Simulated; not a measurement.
## CuPd: the effect of functional

The system is CuPd.

```
Pd Cu
1.0
     1.38114    0.79740    4.30170
    -1.38114    0.79740    4.30170
     0.00000   -1.59481    4.30170
Pd Cu
1 1
Direct
  0.50000 0.50000 0.50000
  0.00000 0.00000 0.00000
```

The cell comes from a database or a generator and needn't be the stable form of this composition.

The cell isn't the ideal one: volume scaled by 1.06.

Alike in all runs:

```yaml
Program: an electronic-structure code
Task: single point
Potentials_or_basis: all-electron LAPW, scalar-relativistic
Cutoff: 274 eV (chosen from the basis error)
Basis_error_allowed: 0.001 eV/atom
k_mesh: 11 × 11 × 11
Occupations: fermi-dirac, width 0.05 eV
Spin: no spin polarisation
```

```csv
functional,pressure (GPa)
LDA,?
PBEsol,-12.2
r2SCAN,-9.0
```

Task: What does the run with functional LDA give?

Result: Pressure -17.4 GPa.

Runs at the PBE level aren't shown here.

Timing: 3 timed runs behind this (inputs of 2 atoms) needed 56 to 62 s of wall time each, on one thread of Intel Xeon at 2.7 GHz. The hosts were shared, and the program was a development build.
